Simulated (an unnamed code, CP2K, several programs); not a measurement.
Energy against volume for a 7-atom cell of K4HgAs2 started from a crystallographic database, at fixed shape and fractional coordinates, computed by several methods (PBE and r2SCAN, where shown, with plane waves in the unnamed code); the cell shown is that of r2SCAN. With free coordinates or axes held, a curve is too stiff, and on another method's shape its minimum isn't the method's own volume. It is trigonal, R-3m (No. 166); a = 5.753 Å, c = 27.890 Å in the conventional setting, 38.07 Å³ an atom. Around K lie 3 As at 3.45 Å; around K lie 4 As at 3.30–3.48 Å; around Hg lie 2 As at 2.49 Å; around As lie 1 Hg at 2.49 Å and 7 K at 3.30–3.48 Å. (Simulation; spin polarisation is off.) Energies count from each curve's lowest point; fits are third-order Birch-Murnaghan.

```cif
data_structure
_symmetry_space_group_name_H-M 'P 1'
_symmetry_Int_Tables_number 1
_cell_length_a 9.8722
_cell_length_b 9.8722
_cell_length_c 9.8722
_cell_angle_alpha 33.881
_cell_angle_beta 33.881
_cell_angle_gamma 33.881
_cell_volume 266.48
loop_
_atom_site_label
_atom_site_type_symbol
_atom_site_fract_x
_atom_site_fract_y
_atom_site_fract_z
_atom_site_occupancy
K1 K 0.38862 0.38862 0.38862 1
K2 K 0.61138 0.61138 0.61138 1
K3 K 0.20734 0.20734 0.20734 1
K4 K 0.79266 0.79266 0.79266 1
Hg1 Hg 0.00000 0.00000 0.00000 1
As1 As 0.08919 0.08919 0.08919 1
As2 As 0.91081 0.91081 0.91081 1
```

light PBE (260 eV, its own mesh), on the shape of the cell shown:
```tsv
V (Å³/atom)	E (meV/atom)
35.023	44.86
36.546	22.12
38.069	20.78
39.591	0.00
41.114	7.31
42.637	17.30
```
The points scatter about a smooth fit, as a low cutoff and a light mesh can make them, so no fit is quoted.

Q: PBE/SZV (CP2K), on the shape of the cell shown, gives
```tsv
V (Å³/atom)	E (meV/atom)
33.500	116.41
35.785	49.12
38.069	13.17
40.353	0.00
42.637	2.92
```
This method gives a far smaller gap than DFT in a full basis, or none.
What equilibrium volume and bulk modulus follow?

A: V₀ = 40.99 Å³ an atom and B₀ = 19 GPa.

Q: PBE, on the shape of its own relaxed cell, gives
```tsv
V (Å³/atom)	E (meV/atom)
36.905	9.15
38.082	2.18
39.260	0.00
40.438	1.86
41.616	7.13
```
What equilibrium volume and bulk modulus follow?

A: V₀ = 39.27 Å³ an atom and B₀ = 18 GPa.

Q: PBE/DZVP (CP2K), on the shape of the cell shown, gives
```
V (Å³/atom)  E (meV/atom)
     33.500         76.92
     35.785         27.48
     38.069          4.24
     40.353          0.00
     42.637          9.63
```
What equilibrium volume and bulk modulus follow?

A: V₀ = 39.81 Å³ an atom and B₀ = 18 GPa.

Q: r2SCAN, on the shape of its own relaxed cell, gives
```csv
V (Å³/atom),E (meV/atom)
35.785,9.99
36.927,2.36
38.069,0.00
39.211,2.09
40.353,7.94
```
What equilibrium volume and bulk modulus follow?

A: V₀ = 38.07 Å³ an atom and B₀ = 21 GPa.

Spin-orbit coupling is left out; in compounds of Pb, Bi, Tl or Hg it can lower a gap by up to about 1 eV, split its edges or invert the bands.

Wall-clock times with 7 atoms in the input, where recorded: PBE single point in the unnamed code (11 runs), 1.1 to 5.8 s each; r2SCAN single point in the unnamed code (5 runs), 14 to 15 s each. They ran on 2 threads of Arm Neoverse V1. Each time covers all that its run computed. The hosts were shared, and the unnamed code was a development build.
